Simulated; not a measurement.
**Li₃Sb: how the energy converges with the cutoff**

Li₃Sb, Fm-3m, a = 6.559 Å. The structure is a COD entry; whether it is the stable form wasn't checked. The program: PBEsol, PAW, cutoff varied, Γ-centred 8×8×8 mesh on 4 atoms, Gaussian smearing 0.02 eV; no spin polarisation. Single points at one geometry, the cutoff alone changed; ΔE is the energy at zero smearing over the run at 500 eV. The runs up to 350 eV lie under the cutoff recommended for these PAW datasets.

| cutoff (eV) | ΔE (meV/atom) |
| --- | --- |
| 250 | ? |
| 300 | 26.07 |
| 350 | 1.59 |
| 420 | 0.43 |

Assume ΔE falls exponentially with the cutoff, fit y = ln ΔE against x, the cutoff in eV, to the other rows, and predict the missing value.

y = 3.261, 0.464, -0.844. Means x = 356.7, y = 0.96033; Σ(Δx)² = 7267, ΣΔxΔy = -241.3; the slope is their ratio. y = 12.81 − 0.03321 x, a factor of ten per 69 eV. At 250 eV this gives ΔE = 90.69 meV/atom. The run gave 308.29, a ratio of 0.29. Between neighbouring rows the decay runs from a factor of ten per 41 eV to one per 123 eV, so one exponential is only a rough guide. The fast fall gives way to a slow tail, so a fit to low cutoffs promises convergence too early. The reference at 500 eV isn't the complete basis: by the fit it lies 0.02 meV/atom above it, and every ΔE is lowered by that much, or by more if the decay slows beyond the rows, as it often does.

Timing: 5 of the runs behind this (PBEsol single point; inputs of 4 atoms) took 0.42 to 0.8 s of wall time each (median 0.52 s), on 2 threads (processor not recorded). The program was a development build.
